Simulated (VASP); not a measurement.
Set up this calculation in VASP 6.6.1, as the native input.

```yaml
Task: single point
Functional: PBE
Dispersion: D3(BJ)
Potentials_or_basis: VASP PAW PBE potentials, release 64 (Tl_d, Cl)
Cutoff: 520 eV
k_mesh: 8 × 8 × 8
Occupations: gaussian, width 0.05 eV
Spin: no spin polarisation
Dipole_correction: no
Further_INCAR_settings: ALGO = Normal; EDIFF = 1e-07; NBANDS = 17
```

The structure of TlCl lies in POSCAR:

```
TlCl
1.0
    3.8340000000      0.0000000000      0.0000000000
    0.0000000000      3.8340000000      0.0000000000
    0.0000000000      0.0000000000      3.8340000000
Tl Cl
1 1
Direct
    0.0000000000      0.0000000000      0.0000000000
    0.4868236441      0.4868236441      0.4868236441
```

The cell isn't the ideal one: all Cl atoms moved +0.087 Å, as atom 2 towards its neighbour atom 1 (Tl) at 3.320 Å.

These files were run (other wordings do the same):

INCAR

```
PREC = Accurate ; ENCUT = 520
EDIFF = 1E-7 ; ISMEAR = 0
SIGMA = 0.05 ; LREAL = F
LASPH = T ; NELM = 60
ALGO = Normal ; ISIF = 2
LWAVE = F ; LCHARG = F
GGA = PE ; IVDW = 12
NBANDS = 17
```

KPOINTS

```
regular mesh
0
Gamma
  8 8 8
```

Potentials or basis: VASP PAW PBE potentials, release 64 (Tl_d, Cl).

Launch:

```console
$ cat potpaw_PBE.64/Tl_d/POTCAR potpaw_PBE.64/Cl/POTCAR > POTCAR
$ mpirun -np 1 vasp_std > vasp.out
```

Results of the run:

The pressure is 0.3 GPa, the largest force is 0.031 eV/Å and the band gap on the k mesh is 2.09 eV, direct. The dispersion energy per atom is -0.255 eV.

Caveat: spin-orbit coupling is left out, which as a rule narrows the gap of such compounds by several tenths of an eV.

Run time: 46 s on 1 thread of Intel(R) Xeon(R) Platinum 8488C (Sapphire Rapids) (shared host), peak memory 0.21 GiB.
